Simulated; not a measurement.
**ScCu2: enthalpy against pressure**

ScCu2, I4/mmm, a = 3.308 Å, c = 8.371 Å. The structure is a Materials Project entry; whether it is the stable form wasn't checked. The program: PBE, PAW, 420 eV, Γ-centred 18×18×18 mesh on 3 atoms, Gaussian smearing 0.10 eV; no spin polarisation. Cell and atoms are relaxed at each pressure, and no other structure is tried, so the rows at high pressure may lie past a change of phase. y is the enthalpy over the state at zero pressure; there V0 = 15.269 Å³/atom. The pressures are the targets, met within 0.03 GPa.

| P (GPa) | y (eV/atom) |
| --- | --- |
| -1.0 | -0.0958 |
| 0.0 | 0.0000 |
| 1.0 | 0.0948 |
| 4.0 | 0.3741 |
| 12.0 | ? |
| 25.0 | 2.1702 |
| 50.0 | 4.0773 |

Fit y = c1 P + c2 P² + c3 P³ to the other rows, say what c1 and c2 mean, and predict the missing value.

Least squares on the rows shown. y = 0.095088 P − 0.00039156 P² + 2.4146×10⁻⁶ P³. Since dH/dP = V, c1 is V0: 0.095088 eV/GPa × 160.2 = 15.233 Å³ against 15.269; c2 = −V0/(2B0) gives B0 = 121 GPa, where a Birch–Murnaghan fit to the volumes of the same runs (not shown) gives 102 GPa: a cubic over this range folds the higher terms into c2. At P = 12.0 the fit asked for gives 1.0888 eV/atom. The run gave 1.0869 eV/atom, so the fit is 0.0019 eV/atom too high, 0.046 % of the span of the series, against an rms of 0.0002 eV/atom on the fitted rows. With a term in P⁴ added, a fit to the same known rows predicts 1.0861 eV/atom, so most of the miss is curvature that the known rows already hold.

The mesh isn't the same in all rows (18×18×18, 20×20×20).

Timing: 7 of the runs behind this (inputs of 3 atoms) took 47 s to 2.4 min of wall time each (median 77 s), on one thread (processor not recorded). For example: PBE cell relaxation, 2.3 min. The program was a development build.
